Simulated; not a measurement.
**SnF$_{4}$: what symmetry allows forces and stress to be**

```yaml
crystal:
  lattice:
    - [-1.99637, 1.99637, 3.96841]
    - [1.99637, -1.99637, 3.96841]
    - [1.99637, 1.99637, -3.96841]
  atoms:
    - { symbol: Sn, position: [0.96556, 0.96556, 0.00000] }
    - { symbol: F, position: [0.23202, 0.23202, 0.00000] }
    - { symbol: F, position: [0.76981, 0.76981, 0.00000] }
    - { symbol: F, position: [0.51630, 0.01630, 0.50000] }
    - { symbol: F, position: [0.01630, 0.51630, 0.50000] }
```

All numbers below come from an electronic-structure code, DFT PBE, scalar-relativistic, plane waves, PAW.

Plane waves to 420 eV, a k mesh through Γ of 8×8×8 on the computed 5-atom cell and Gaussian smearing (0.02 eV); no spin polarisation.

This distorted cell has space group I4mm, with 8 operations.

Q: Without a calculation: in which directions can each atom feel a force?

A: A force must be left unchanged by every operation that keeps its atom in place, so it lies in the space that those operations leave fixed. Atoms that the group maps onto each other feel forces of one size.
```
atom site symmetry operations at the site equivalent to atom allowed force (Cartesian)
 Sn1            4mm                       8                   1   along (0.00, 0.00, 1.00)
  F2            4mm                       8                   2   along (0.00, 0.00, 1.00)
  F3            4mm                       8                   3   along (0.00, 0.00, 1.00)
  F4           2mm.                       4                   4   along (0.00, 0.00, 1.00)
  F5           2mm.                       4                   4   along (0.00, 0.00, 1.00)
```

That leaves 4 independent force components of 15, tied by 1 condition that the forces sum to zero, so 3 remain. A relaxation in this cell that keeps the symmetry moves the atoms in these directions alone.

Q: And the stress tensor?

A: It must be invariant under the point group, which leaves 2 independent components: yz, xz, xy vanish; xx = yy.

Q: Do the computed values obey this?

A: Yes. Forces (eV/Å):
```
Sn1   0.000   0.000  23.974
F2    0.000   0.000  -1.491
F3    0.000   0.000 -21.759
F4    0.000   0.000  -0.362
F5    0.000   0.000  -0.362
```

Stress (GPa, compression positive, xx yy zz yz xz xy): 8.77 8.77 78.03 0.00 0.00 0.00. The program imposes the same operations on density, forces and stress, so this confirms the analysis and is no independent test of the calculation.

The cell holds layers, and where no dispersion correction was added their binding is poorly described. Some atoms are far too close here, so the PAW spheres overlap strongly and the numbers are rough.

Run time: the PBE single point behind this (5 atoms in its input) needed 22 s on one thread (processor not recorded). The program was a development build.
